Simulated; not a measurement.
LaAlGe:

```xyz
6
Lattice="-2.1680 2.1680 7.4140 2.1680 -2.1680 7.4140 2.1680 2.1680 -7.4140" Properties=species:S:1:pos:R:3 pbc="T T T"
La    0.0000    2.1680    0.0000
La    0.0000    0.0000   11.1210
Ge    0.0000    2.1680    6.1684
Ge    0.0000    0.0000    2.4614
Al    2.1680    0.0000    1.2203
Al    0.0000    0.0000    4.9273
```

```yaml
Program: an electronic-structure code
Task: relaxation of cell and atoms
Functional: PBEsol
Potentials_or_basis: built-in PAW
Cutoff: "420 eV (not typed: the program's choice for these potentials)"
k_mesh: 9 × 9 × 9
Occupations: fermi-dirac, width 0.05 eV
Spin: no spin polarisation
```

At the start: volume 23.23 Å³/atom.

Where does the relaxation end?

It ends after 5 steps and the volume is 22.82 Å³/atom (-1.8 %); space group I4_1md (No. 109, to 0.05 Å).

Step by step:
| step | energy change (eV) | largest force (eV/Å) | volume (Å³) |
| --- | --- | --- | --- |
| 1 | 0.0000 | 0.0805 | 139.39 |
| 2 | -0.0113 | 0.0574 | 136.29 |
| 3 | -0.0126 | 0.0110 | 136.89 |
| 4 | -0.0126 | 0.0034 | 136.91 |
| 5 | -0.0123 | 0.0034 | 136.91 |

Final structure:
```
La Ge Al
1.0
    -2.15489    2.15489    7.37084
     2.15489   -2.15489    7.37084
     2.15489    2.15489   -7.37084
La Ge Al
2 2 2
Direct
  0.49923 0.99923 0.50000
  0.74923 0.74923 0.00000
  0.91619 0.41619 0.50000
  0.16619 0.16619 0.00000
  0.08288 0.58288 0.50000
  0.33288 0.33288 0.00000
```

Caveat: the plane-wave basis is chosen anew once the cell has moved, so the energies of steps on either side of that aren't comparable; the PAW data sets come from PBE, with cores solved anew for the run's functional, which leaves a small shift of forces and pressure.

Cost: the PBEsol cell relaxation behind this (6 atoms in its input) needed 2.2 min of wall time on 2 threads of Arm Neoverse V1, with a peak memory of 0.59 GiB. Command: `dft run input.yaml --threads 2 --pin off --max-ram 5632MiB --backend cpu --events-out ev --progress --plain --runs-dir out`. The host was shared with other jobs. The program was a development build.
